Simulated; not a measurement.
# W: the effect of functional

Crystal: W.

```xyz
1
Lattice="0.0000 2.0026 2.0026 2.0026 0.0000 2.0026 2.0026 2.0026 0.0000" Properties=species:S:1:pos:R:3 pbc="T T T"
W     0.0000    0.0000    0.0000
```

This isn't the form of W at room conditions, which is bcc.

The cell isn't the ideal one: volume scaled by 0.96.

Alike in all runs:

```yaml
Program: an electronic-structure code
Task: single point
Potentials_or_basis: all-electron LAPW, scalar-relativistic
Cutoff: 262 eV (chosen from the basis error)
Basis_error_allowed: 0.001 eV/atom
k_mesh: 11 × 11 × 11
Occupations: fermi-dirac, width 0.05 eV
Spin: no spin polarisation
```

Task: One run gave: pressure 2.4 GPa. Which functional did it use?
A. PBEsol
B. r2SCAN
C. LDA

Result: B.

```csv
functional,pressure (GPa)
LDA,-6.6
PBEsol,-1.2
r2SCAN,2.4
```

Wall time of the runs: PBEsol single point, 7.2 s; LDA single point, 7.2 s; r2SCAN single point, 8.3 s. They ran on one thread of Arm Neoverse V2. Each time covers all that its run computed. The hosts were shared, and the program was a development build.
